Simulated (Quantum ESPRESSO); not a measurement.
Write the native input for Quantum ESPRESSO 7.5 that does the following.

```
Task                : single point
Functional          : PBE
Potentials or basis : SSSP 1.3 efficiency PBE
Cutoff              : 816 eV
Density cutoff      : 6531 eV
k mesh              : 10 × 10 × 10
Occupations         : fermi-dirac, width 0.05 eV
Spin                : no spin polarisation
Mixing beta         : 0.5
Most SCF iterations : 120
SCF threshold       : 8e-10 Ry
```

Crystal: TaCuN2.

```
CELL_PARAMETERS angstrom
1.56800 0.90529 5.81267
-1.56800 0.90529 5.81267
0.00000 -1.81057 5.81267
ATOMIC_POSITIONS crystal
Ta 0.50000 0.50000 0.50000
Cu 0.00000 0.00000 0.00000
N 0.88100 0.88100 0.88100
N 0.11900 0.11900 0.11900
```

The input as run:

pw.in

```
&CONTROL
  calculation = 'scf'
  prefix = 'pwscf'
  outdir = './tmp'
  pseudo_dir = './pseudo'
  tprnfor = .true.
  tstress = .true.
  disk_io = 'low'
/
&SYSTEM
  ibrav = 0
  celldm(1) = 8
  nat = 4
  ntyp = 3
  ecutwfc = 60
  ecutrho = 480
  nbnd = 25
  occupations = 'smearing'
  smearing = 'fd'
  degauss = 0.00367493
/
&ELECTRONS
  conv_thr = 8d-10
  electron_maxstep = 120
  mixing_beta = 0.5
/
ATOMIC_SPECIES
Ta   180.9479 Ta_pbe_v1.uspp.F.UPF
Cu    63.5460 Cu.paw.z_11.ld1.psl.v1.0.0-low.upf
N     14.0070 N.pbe-n-radius_5.UPF
CELL_PARAMETERS alat
  0.3703863204267   0.2138426418050   1.3730435067255
 -0.3703863204267   0.2138426418050   1.3730435067255
  0.0000000000000  -0.4276852836100   1.3730435067255
ATOMIC_POSITIONS crystal
Ta     0.5000000000    0.5000000000    0.5000000000
Cu     0.0000000000    0.0000000000    0.0000000000
N      0.8810000000    0.8810000000    0.8810000000
N      0.1190000000    0.1190000000    0.1190000000
K_POINTS automatic
10 10 10 0 0 0
```

pp_density.in

```
&INPUTPP
  prefix = 'pwscf'
  outdir = './tmp'
  filplot = 'density.dat'
  plot_num = 0
/
&PLOT
  nfile = 1
  filepp(1) = 'density.dat'
  iflag = 3
  output_format = 6
  fileout = 'density.cube'
/
```

pp_potential.in

```
&INPUTPP
  prefix = 'pwscf'
  outdir = './tmp'
  filplot = 'potential.dat'
  plot_num = 11
/
&PLOT
  nfile = 1
  filepp(1) = 'potential.dat'
  iflag = 3
  output_format = 6
  fileout = 'potential.cube'
/
```

Potentials or basis: SSSP 1.3 efficiency PBE.

Run with:

```console
$ OMP_NUM_THREADS=1 mpirun -n 2 pw.x -nk 2 -in pw.in > pw.out
$ OMP_NUM_THREADS=1 mpirun -n 1 pp.x -in pp_density.in > pp_density.out
$ OMP_NUM_THREADS=1 mpirun -n 1 pp.x -in pp_potential.in > pp_potential.out
```

It gave:

```json
{
 "Pressure": "24.3 GPa",
 "Largest force": "6.596 eV/Å",
 "Band gap on the k mesh": "1.02 eV, indirect (least direct gap 1.44 eV)"
}
```

Caveat: so large a pressure means that the cell lies far from this level's equilibrium, or that cutoff or potentials fall short; spin-orbit coupling is left out, which moves the levels of the heavy elements; forces of over 1 eV/Å show positions far from the minimum, so gaps and moduli don't describe the material at rest.

Wall time 2 min on 2 MPI ranks on Intel(R) Xeon(R) 6975P-C (Granite Rapids) (shared host), peak memory 0.66 GiB a rank.
